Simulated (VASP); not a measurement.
# SrTe: single point with PBEsol

SrTe:

```xyz
2
Lattice="4.2106 0.0000 0.0000 0.0000 4.2106 0.0000 0.0000 0.0000 3.9653" Properties=species:S:1:pos:R:3 pbc="T T T"
Sr    0.0000    0.0000    0.0000
Te    2.1053    2.1053    1.9826
```

The cell comes from a database or a generator and needn't be the stable form of this composition.

The cell isn't the ideal one: strain +0.030 along x and y, -0.030 along z, atoms carried along.

```yaml
Program: VASP 6.6.1
Task: single point
Functional: PBEsol
Potentials_or_basis: VASP PAW PBE potentials, release 64 (Sr_sv, Te)
Cutoff: 520 eV
k_mesh: 8 × 8 × 8
Occupations: gaussian, width 0.03 eV
Spin: no spin polarisation
```

| Item | Value |
| --- | --- |
| Pressure | -2.6 GPa |
| Band gap on the k mesh | 0.12 eV, direct |

Stress tensor (GPa, compression positive):
```
-4.36  0.00  0.00
 0.00 -4.36  0.00
 0.00  0.00  1.01
```

Levels at points of the mesh, in eV from the valence-band top:
| k point | band 6 | band 7 | band 8 | band 9 | band 10 | band 11 |
| --- | --- | --- | --- | --- | --- | --- |
| (0.00, 0.00, 0.00) | -1.14 | -1.14 | -0.49 | 0.55 | 0.63 | 1.38 |
| (0.50, 0.00, 0.00) | -4.43 | -1.41 | -0.70 | 1.48 | 3.62 | 4.60 |
| (0.50, 0.50, 0.00) | -3.17 | -3.17 | 0.00 | 0.12 | 2.94 | 3.17 |
| (0.00, 0.00, 0.50) | -4.37 | -1.27 | -1.27 | 1.71 | 3.57 | 4.55 |
| (0.50, 0.00, 0.50) | -3.21 | -3.00 | -0.37 | 0.29 | 2.32 | 2.54 |
| (0.50, 0.50, 0.50) | -3.45 | -3.34 | -3.34 | 2.98 | 2.98 | 3.05 |

It took 35 s on 1 thread of Intel(R) Xeon(R) Platinum 8488C (Sapphire Rapids) (shared host), peak memory 0.23 GiB.

Caveat: the PAW data sets were made with another functional, which shifts forces and pressure a little; spin-orbit coupling is left out, which moves the levels of the heavy elements. A k mesh can miss the band edges.
